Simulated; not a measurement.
# Relativity in ZnNi

```
CELL_PARAMETERS angstrom
2.88913 0.00000 0.00000
0.00000 2.88913 0.00000
0.00000 0.00000 2.88913
ATOMIC_POSITIONS crystal
Zn 0.50000 0.50000 0.50000
Ni 0.00000 0.00000 0.00000
```

Atoms are numbered in the order listed.

The conventional cell has a = 2.889 Å, b = 2.889 Å, c = 2.889 Å, α = 90.00°, β = 90.00°, γ = 90.00°. Around Zn (atom 1) lie 8 Ni at 2.50 Å. Ni (atom 2) has 8 Zn at 2.50 Å as nearest neighbours.

Structure from Materials Project entry mp-1486 (possibly hypothetical), not relaxed further.

Spin polarisation is left out, and whether a magnetic state lies lower isn't shown here.

One fixed cell is solved with r²SCAN by full-potential LAPW under different relativistic treatments. Pressure is positive in compression.

The runs use a Γ-centred 13×13×13 k mesh, Fermi–Dirac smearing of 0.08 eV, basis error target 1 meV/atom, no spin polarisation.

(1) Order the settings by the pressure that they give at this fixed cell, lowest first.
A. non-relativistic
B. scalar-relativistic

## Answers

(1) B (-6.44 GPa), A (-2.71 GPa).

Timing: of two timed runs behind this (inputs of 2 atoms), the shorter needed 19 s of wall time and the longer 32 s, on one thread of AMD EPYC 7R43 (Zen 3), where recorded. Some hosts were shared, so the times are rough. The program was a development build.
